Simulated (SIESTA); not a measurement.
Crystal: Cu3Pd.

```
Pd Cu
1.0
     3.69000    0.00000    0.00000
     0.00000    3.69000    0.00000
     0.00000    0.00000    3.69000
Pd Cu
1 3
Cartesian
  0.0000 0.0000 0.0000
  1.8450 1.8450 0.0000
  1.8450 0.0000 1.8450
  0.0000 1.8450 1.8450
```

Base run:

| Item | Value |
| --- | --- |
| Program | SIESTA 5.4.2 |
| Functional | PBEsol |
| Potentials or basis | PseudoDojo 0.4 standard (PBEsol files) |
| Basis | DZP (energy shift 0.003 Ry; two zetas on semicore shells) |
| Grid cutoff | 800 Ry |
| Energy shift | 0.003 Ry |
| k mesh | 7 × 7 × 7 |
| Occupations | fermi-dirac, width 0.05 eV |
| Spin | no spin polarisation |

Its results: band gap on the k mesh none (metal or under the smearing width); pressure -4.4 GPa.

The run is repeated on the same cell with these changes: functional from PBEsol to LDA; potentials or basis from PseudoDojo 0.4 standard (PBEsol files) to PseudoDojo 0.4 standard (LDA files). What comes out?

Band gap on the k mesh none (metal or under the smearing width); pressure -10.5 GPa.

Caveats: short orbitals over semicore shells can move pressures by several GPa; the basis of atomic orbitals isn't converged, which shifts pressures, moduli and gaps.

Wall times with 4 atoms in the input: LDA single point, 88 s; PBEsol single point, 93 s. They ran on one thread of Intel Xeon Platinum 8488C (Sapphire Rapids). This isn't a like-for-like benchmark. The hosts were shared with other jobs, which can slow a run.
